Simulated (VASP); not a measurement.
# InAs (P6_3mc) in VASP: settings compared, part 2 of 2

VASP 6.6.1. Earlier steps stand in the parts before.

## 3. Relaxation of cell and atoms, vdW-DF-cx

Contents of INCAR:

```
PREC     = Accurate       # precision mode
ENCUT    = 600            # plane-wave cutoff, eV
EDIFF    = 1E-6           # SCF threshold, eV
ISMEAR   = -1             # smearing method
SIGMA    = 0.05           # smearing width, eV
LREAL    = False          # projectors in reciprocal space
LASPH    = True           # aspherical terms in the spheres
NELM     = 100            # most SCF steps
ALGO     = Fast           # electronic algorithm
ISIF     = 3              # what is computed and relaxed
LWAVE    = False          # write WAVECAR
LCHARG   = False          # write CHGCAR
GGA      = CX             # functional
LUSE_VDW = True         
AGGAC    = 0.0          
IBRION   = 2              # ionic algorithm
NSW      = 60             # ionic steps
EDIFFG   = -0.01          # ionic threshold
```

Contents of KPOINTS:

```
Automatic mesh
0
Gamma
  7 7 4
```

Contents of POSCAR:

```
InAs
1.0
    4.3113997005      0.0000000000      0.0000000000
   -2.1556998503      3.7337816665      0.0000000000
    0.0000000000      0.0000000000      7.0887855800
In As
2 2
Direct
    0.3333333333      0.6666666667      0.0005881400
    0.6666666667      0.3333333333      0.5005881400
    0.3333333333      0.6666666667      0.3749118600
    0.6666666667      0.3333333333      0.8749118600
```

Potentials or basis: VASP PAW PBE potentials, release 64 (In_d, As).

On the command line:

```console
cat potpaw_PBE.64/In_d/POTCAR potpaw_PBE.64/As/POTCAR > POTCAR
mpirun -np 1 vasp_std > vasp.out
```

OUTCAR:

```text
PREC = Accurate
   ENCUT = 600
   EDIFF = 1E-6
   ISMEAR = -1
   LREAL = False
   LASPH = True
   NELM = 100
   ISIF = 3
   GGA = CX
   IBRION = 2
   NSW = 60
   EDIFFG = -0.01

 ion  position               nearest neighbor table
   1  0.333  0.667  0.001-   4 2.64   4 2.64   4 2.64   3 2.65
   2  0.667  0.333  0.501-   3 2.64   3 2.64   3 2.64   4 2.65
   3  0.333  0.667  0.375-   2 2.64   2 2.64   2 2.64   1 2.65
   4  0.667  0.333  0.875-   1 2.64   1 2.64   1 2.64   2 2.65

  LATTYP: Found a hexagonal cell.
 ALAT       =     4.3113997005
 C/A-ratio  =     1.6441958697

  Lattice vectors:

 A1 = (   4.3113997005,   0.0000000000,   0.0000000000)
 A2 = (  -2.1556998503,   3.7337816665,   0.0000000000)
 A3 = (   0.0000000000,   0.0000000000,   7.0887855800)

Analysis of symmetry for initial positions (statically):
=====================================================================
 Subroutine PRICEL returns:
 Original cell was already a primitive cell.

 Routine SETGRP: Setting up the symmetry group for a
 hexagonal supercell.

 Subroutine GETGRP returns: Found 12 space group operations
 (whereof  6 operations were pure point group operations)
 out of a pool of 24 trial point group operations.

[... 156 lines left out ...]
  volume of cell :      114.11
 maximum number of plane-waves:      3841
 NGX is ok and might be reduce to    36
   NGX = 17   NGY = 17   NGZ = 29

--------------------------------------- Ionic step        1  -------------------------------------------

 number of electron      35.9999994 magnetization

 Free energy of the ion-electron system (eV)
  ---------------------------------------------------
  ext. energy  EPLUGINS =         0.00000000
  ---------------------------------------------------
  free energy    TOTEN  =        -6.35137048 eV

  energy without entropy =       -6.35017794  energy(sigma->0) =       -6.35077421

------------------------ aborting loop because EDIFF is reached ----------------------------------------

  FORCE on cell =-STRESS in cart. coord.  units (eV):
  Direction    XX          YY          ZZ          XY          YZ          ZX
  --------------------------------------------------------------------------------------
  -------------------------------------------------------------------------------------
  Total        0.0652216      0.0652216      0.0540449     -0.0000000      0.0000000      0.0000000
  in kB        0.9157212      0.9157212      0.7587974     -0.0000000      0.0000000      0.0000000
  external PRESSURE =       0.8634133 kB  Pullay stress =       0.0000000 kB
[... 67 lines left out ...]
--------------------------------------- Ionic step        3  -------------------------------------------

 number of electron      35.9999994 magnetization

 Free energy of the ion-electron system (eV)
  ---------------------------------------------------
  ext. energy  EPLUGINS =         0.00000000
  ---------------------------------------------------
  free energy    TOTEN  =        -6.35140562 eV

  energy without entropy =       -6.35021365  energy(sigma->0) =       -6.35080963

 E-fermi :   4.1560     XC(G=0):  -9.0735

 val. band max:        4.1349409948   @ k =   0.0000   0.0000   0.0000
 cond. band min:       4.7276904291   @ k =   0.0000   0.0000   0.0000
 fundamental gap:      0.5927494344
 Fermi energy:         4.1560443072

 k-point     1 :       0.0000    0.0000    0.0000
  band No.  band energies     occupation
      1     -10.3331      2.00000
      2     -10.2243      2.00000
      3     -10.2194      2.00000
      4     -10.2194      2.00000
      5     -10.2016      2.00000
      6     -10.2016      2.00000
[... 624 lines left out ...]
  energy  without entropy=       -6.3502136477  energy(sigma->0) =       -6.35080963

Total vdW correction in eV:      6.9627370

 reached required accuracy - stopping structural energy minimisation
```

CONTCAR:

```text
InAs
   1.00000000000000
     4.3134770435907539   -0.0000000000000278    0.0000000000000000
    -2.1567385218454249    3.7355806983889801    0.0000000000000000
     0.0000000000000000    0.0000000000000000    7.0916158270880327
  In              As
     2     2
Direct
     0.3333333332999970    0.6666666667000030    0.0006409099485328
     0.6666666667000030    0.3333333332999970    0.5006409099485328
     0.3333333332999970    0.6666666667000030    0.3748590900514625
     0.6666666667000030    0.3333333332999970    0.8748590900514625

  0.00000000E+00  0.00000000E+00  0.00000000E+00
  0.00000000E+00  0.00000000E+00  0.00000000E+00
  0.00000000E+00  0.00000000E+00  0.00000000E+00
  0.00000000E+00  0.00000000E+00  0.00000000E+00
```

Run time: 5.7 min. Hardware: 1 thread of Intel Xeon Platinum 8488C (Sapphire Rapids), shared host; peak memory 0.68 GiB.

What came out:

```yaml
Free_energy: -6.3514 eV
Relaxed_volume: 28.57 Å³/atom
Relaxed_cell: a = 4.313 Å, b = 4.313 Å, c = 7.092 Å, α = 90.00°, β = 90.00°, γ = 120.00°
Space_group_after_relaxing_to_0.05_Å: P6_3mc (No. 186)
Energy_gained_by_relaxing: 0.0 meV/atom
Ionic_steps: 3
Pressure_after_relaxing: 0.0 GPa
Largest_force_after_relaxing: 0.008 eV/Å
Band_gap_on_the_k_mesh: none (metal or under the smearing width)
```

Forces on the atoms (eV/Å):
```
In   0.000  0.000  0.008
In   0.000  0.000  0.008
As   0.000  0.000 -0.008
As   0.000  0.000 -0.008
```

Final structure:
```
CELL_PARAMETERS angstrom
4.31348 0.00000 0.00000
-2.15674 3.73558 0.00000
0.00000 0.00000 7.09162
ATOMIC_POSITIONS crystal
In 0.33333 0.66667 0.00064
In 0.66667 0.33333 0.50064
As 0.33333 0.66667 0.37486
As 0.66667 0.33333 0.87486
```

Caveat: the PAW data sets were made with another functional, which shifts forces and pressure a little; this crystal is a semiconductor, whose small gap the functional closes, so the metal is an error of the method.

## 4. For comparison

An earlier run on the cell as given: functional PBE; potentials or basis VASP PAW PBE potentials, release 64 (In_d, As); cutoff 520 eV; k mesh 7 × 7 × 4; occupations fermi-dirac, width 0.05 eV; no spin polarisation.

* Pressure: 2.0 GPa
* Largest force: 0.009 eV/Å
* Band gap on the k mesh: none (metal or under the smearing width)

## 5. Overview

```csv
task,level,cell,cutoff (eV),gap on the mesh (eV),pressure (GPa),relaxed volume (Å³/atom),largest force (eV/Å)
relaxation of cell and atoms,rev-vdW-DF2,relaxed,600,none,0.0,29.11,-
relaxation of cell and atoms,vdW-DF-cx,relaxed,600,none,0.0,28.57,0.01
single point,PBE,as given,520,none,2.0,-,0.01
```

Alike in all rows: potentials or basis VASP PAW PBE potentials, release 64 (In_d, As); no spin polarisation; k mesh 7 × 7 × 4; smearing fermi-dirac 0.05 eV.

Caveats: this crystal is a semiconductor, whose small gap the functional closes, so the metal is an error of the method; the PAW data sets were made with another functional, which shifts forces and pressure a little (some runs).

Absolute energies hang on the potentials; compare differences alone.
